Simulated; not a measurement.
## TiNi: the effect of functional

Crystal: TiNi.

```xyz
2
Lattice="2.7358 0.0000 0.0000 0.0000 2.7358 0.0000 0.0000 0.0000 3.5814" Properties=species:S:1:pos:R:3 pbc="T T T"
Ni    0.0000    0.0000    0.0000
Ti    1.3679    1.3679    1.7907
```

The cell comes from a database or a generator and needn't be the stable form of this composition.

Alike in all runs:

- Program: an electronic-structure code
- Task: band structure
- Potentials or basis: all-electron LAPW, scalar-relativistic
- Basis error allowed: 0.001 eV/atom
- k mesh: 10 × 10 × 8
- Occupations: fermi-dirac, width 0.05 eV
- Spin: collinear spin, ferromagnetic start
- Starting moments: [1.0, 1.0] μB

**Question.** One run gave: pressure -2.7 GPa; moment 0.54 μB. Which functional did it use?
A. LDA
B. r2SCAN
C. PBEsol

**Answer.** B.

| functional | cutoff | pressure (GPa) | moment (μB) |
| --- | --- | --- | --- |
| PBEsol | 269 eV (chosen from the basis error) | -6.3 | 0.00 |
| LDA | 268 eV (chosen from the basis error) | -11.9 | 0.00 |
| r2SCAN | 269 eV (chosen from the basis error) | -2.7 | 0.54 |

Caveats: the starting moments weren't kept (some runs).

Wall-clock times with 2 atoms in the input: LDA band structure, 30 s; PBEsol band structure, 36 s; r2SCAN band structure, 51 s. They ran on 2 threads of Arm Neoverse V1. Each time covers all that its run computed. The hosts were shared, and the program was a development build.
